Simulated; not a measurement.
## Notes on In₂HgSe₄

```
Se Hg In
1.0
     0.00000    5.71603    0.00000
     5.71603    0.00000    0.00000
     2.85802    2.85802   -5.85090
Se Hg In
4 1 2
Direct
  0.36700 0.40700 0.72600
  0.59300 0.09300 0.27400
  0.90700 0.86700 0.72600
  0.13300 0.63300 0.27400
  0.00000 0.00000 0.00000
  0.75000 0.25000 0.50000
  0.50000 0.50000 0.00000
```

Single point with r2SCAN, no spin polarisation. Cutoff 500 eV, PAW datasets, 5×5×5 Γ-centred k mesh, cold filling (width 0.2564 eV).

(1) Is there a gap, and of what kind?

(2) What does the stress say?

(3) What is the character of the valence top and the conduction bottom?

(4) Where is the largest force?

(5) Is it stable against the elements?

Origin: a database entry at a rescaled volume. 

## Answers

(1) The gap is 1.10 eV, direct at the points sampled. A semilocal functional usually gives too small a gap.

(2) The pressure is 4.4 GPa (compression positive), so with the atoms held at these fractions the cell would first expand.

(3) Within 0.7 eV of the edges, the states project mainly on Se p (89 %) below the gap and on Se p (38 %), In s (28 %) and Hg s (15 %) above it.

(4) The largest is on Se3 (and as large on other atoms): 0.61 eV/Å, components (-0.59, 0.02, 0.17). It makes 117° with the line to a nearest neighbour, In6 at 2.55 Å.

(5) -0.56 eV an atom against the elements' usual phases (free molecules for gases, crystals otherwise, with no correction for O₂ or N₂), so it is bound against them; other compounds may still compete. Relaxing would lower it.

Run time: the run behind this (7 atoms in its input) took 3.9 min (wall time) on one thread (processor not recorded). The program was a development build.
